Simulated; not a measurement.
# Gradients around a point defect in ZnS with Sb replacing Zn

Defect: Sb replacing Zn, cell charge +1, 32 atoms; a supercell of ZnS (space group P6_3mc) built from a COD entry, with the ions relaxed around the defect (PBE).

Space group P3m1 (No. 156); a = 7.6454, c = 12.5200 Å, γ = 120.00°.

```csv
site,Wyckoff,site symmetry,x,y,z
Sb,1a,3m.,0.0000,0.0000,0.0025
Zn2,3d,.m.,0.0076,0.5038,0.0040
Zn5,1a,3m.,0.0000,0.0000,0.4987
Zn6,3d,.m.,0.9993,0.4996,0.4992
Zn9,3d,.m.,0.1717,0.3435,0.2570
Zn11,1c,3m.,0.6667,0.3333,0.2521
Zn13,3d,.m.,0.3370,0.1685,0.7395
Zn14,1b,3m.,0.3333,0.6667,0.7471
S17,1a,3m.,0.0000,0.0000,0.2130
S18,3d,.m.,0.0001,0.5000,0.1881
S21,1a,3m.,0.0000,0.0000,0.6874
S22,3d,.m.,0.0026,0.5013,0.6849
S25,3d,.m.,0.1675,0.3350,0.4413
S27,1c,3m.,0.6667,0.3333,0.4376
S29,3d,.m.,0.3649,0.1825,0.9279
S30,1b,3m.,0.3333,0.6667,0.9359
```

One atom of each set is listed.

Computed with an electronic-structure code: DFT, PBE, plane waves and PAW, scalar-relativistic, 420 eV cutoff, Γ-centred 3×3×2 k-points, Fermi–Dirac smearing 0.01 eV, cell charge +1.

Conventions: |V_zz| ≥ |V_yy| ≥ |V_xx|, η = (V_xx − V_yy)/V_zz, C_Q = eQV_zz/h.

Moments used: Q(121Sb) = -543.0 mb; Q(33S) = -69.40 mb; Q(67Zn) = 122.0 mb.

The last gradient column comes from a run on the pure host: its own cell of 8 atoms at the same lattice, PBE, 10×10×3 k-points, ions relaxed with PBE. Small differences can come from the two k-meshes.

(1) What gradients do the nuclei at and around the defect feel?

Answers

(1) The run is not spin-polarised.

```json
{"site": "Sb", "atoms alike": "1", "distance (Å)": "0.00", "to the next image (Å)": "7.65", "V_zz (10²¹ V/m²)": "0.073", "η": "0.00", "C_Q (MHz)": "-0.957", "V_zz (η) in the pure host": "Zn 0.15 (0.00)"}
{"site": "S29", "atoms alike": "3", "distance (Å)": "2.59", "to the next image (Å)": "5.76", "V_zz (10²¹ V/m²)": "2.20", "η": "0.28", "C_Q (MHz)": "-3.70", "V_zz (η) in the pure host": "0.18 (0.00)"}
{"site": "S17", "atoms alike": "1", "distance (Å)": "2.64", "to the next image (Å)": "8.09", "V_zz (10²¹ V/m²)": "0.24", "η": "0.00", "C_Q (MHz)": "-0.406", "V_zz (η) in the pure host": "0.11 (0.00)"}
{"site": "Zn2", "atoms alike": "3", "distance (Å)": "3.82", "to the next image (Å)": "3.82", "V_zz (10²¹ V/m²)": "2.72", "η": "0.33", "C_Q (MHz)": "8.03", "V_zz (η) in the pure host": "0.15 (0.00)"}
{"site": "Zn9", "atoms alike": "3", "distance (Å)": "3.92", "to the next image (Å)": "6.61", "V_zz (10²¹ V/m²)": "-1.83", "η": "0.67", "C_Q (MHz)": "-5.39", "V_zz (η) in the pure host": "-0.007 (0.00)"}
{"site": "S21", "atoms alike": "1", "distance (Å)": "3.95", "to the next image (Å)": "8.57", "V_zz (10²¹ V/m²)": "-0.78", "η": "0.00", "C_Q (MHz)": "1.30", "V_zz (η) in the pure host": "0.11 (0.00)"}
{"site": "Zn13", "atoms alike": "3", "distance (Å)": "3.98", "to the next image (Å)": "6.69", "V_zz (10²¹ V/m²)": "2.87", "η": "0.26", "C_Q (MHz)": "8.48", "V_zz (η) in the pure host": "-0.007 (0.00)"}
{"site": "S27", "atoms alike": "1", "distance (Å)": "7.01", "to the next image (Å)": "7.01", "V_zz (10²¹ V/m²)": "0.59", "η": "0.00", "C_Q (MHz)": "-0.994", "V_zz (η) in the pure host": "0.18 (0.00)"}
{"site": "Zn6", "atoms alike": "3", "distance (Å)": "7.30", "to the next image (Å)": "7.30", "V_zz (10²¹ V/m²)": "0.47", "η": "0.33", "C_Q (MHz)": "1.39", "V_zz (η) in the pure host": "0.15 (0.00)"}
```

The nearest sites are listed, then the nearest (where missing) and the farthest of each element, and those where the tensor moves most: 9 of 16 sites, with |V_zz| up to 1.26 on the others.

Against the pure host, among the host's own atoms, the gradient tensor moves most on Zn13 at 3.98 Å, by 2.88 along its most changed direction (V_zz from -0.007 to 2.87); on Zn6, the farthest listed (7.30 Å), it moves by 0.34. On S29 and Zn2 the largest value lies along another axis than in the host, so the two V_zz can't be compared directly. On S21 the defect's part outweighs the host's, and V_zz turns sign along the same axis.

The impurity has 4 S at 2.59–2.64 Å.

The defect repeats with the cell of 32 atoms, so it feels its images. Zn2, S27 and Zn6 lie about as near to a second image as to the first, so V_zz and η there (zeros too) aren't those beside a lone defect. The relaxation keeps the site symmetry 3m of the start, so the impurity can move only along its axis; a start off the site could end lower. A uniform background compensates the cell's charge. Without spin–orbit coupling (the program notes it for Sb) the gradients can shift by some per cent, and by up to a factor of two, as the program warns. With these PAW files V_zz is typically within 2 to 3 % of all-electron values, but misses above 10 % occur on Sb.

The relaxation (6 steps) took 8 min of wall time (8 min of CPU time) and 1.4 GiB at its peak, on 1 thread of Arm Neoverse V1 (aarch64; 8 cores open to the job, memory cap 3.0 GiB, no GPU), a shared host with a load of 0.3 a core.
